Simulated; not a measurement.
## An input for MgO

The cell (2 atoms) is MgO as an experimental structure (space group Fm-3m). Source: COD entry 4001309; the sample's temperature and pressure aren't taken into account, and it need not be the stable phase.

Method: DFT, PBE, PAW, plane waves, scalar-relativistic.

```yaml
crystal:
  lattice:
    - [0.0, 2.10607, 2.10607]
    - [2.10607, 0.0, 2.10607]
    - [2.10607, 2.10607, 0.0]
  atoms:
    - { symbol: Mg, position: [0.0, 0.0, 0.0] }
    - { symbol: O, position: [0.5, 0.5, 0.5] }
hamiltonian:
  xc: pbe
  pseudopotentials: { kind: paw }
basis:
  ecutwfc: "420 ev/atom"
kpoints:
  mp_grid: { grid: [8, 8, 8] }
scf:
  occupations: { method: fermi_dirac, width: 0.05 }
  lower_state_search: "off"
output:
  forces: true
  stress: true
```

Gaps of semilocal functionals run low against measured ones.

Command:
```sh
dft run input.yaml --threads 2 --pin off --max-ram 5120MiB --backend cpu --events-out ev --progress --plain --runs-dir out
```

Machine: 2 threads of Arm Neoverse V1, with other jobs on the host.

Does the program run this input?

No, it refuses it: YAML parse error: error: line 13 column 12: unknown unit factor `ev/atom` [...]

What has to change?

The fault: cutoff in an unknown unit. The cutoff is an energy, such as 420 eV. Without it the same cell converges in 6 iterations, with a gap of 4.74 eV on the k-mesh.
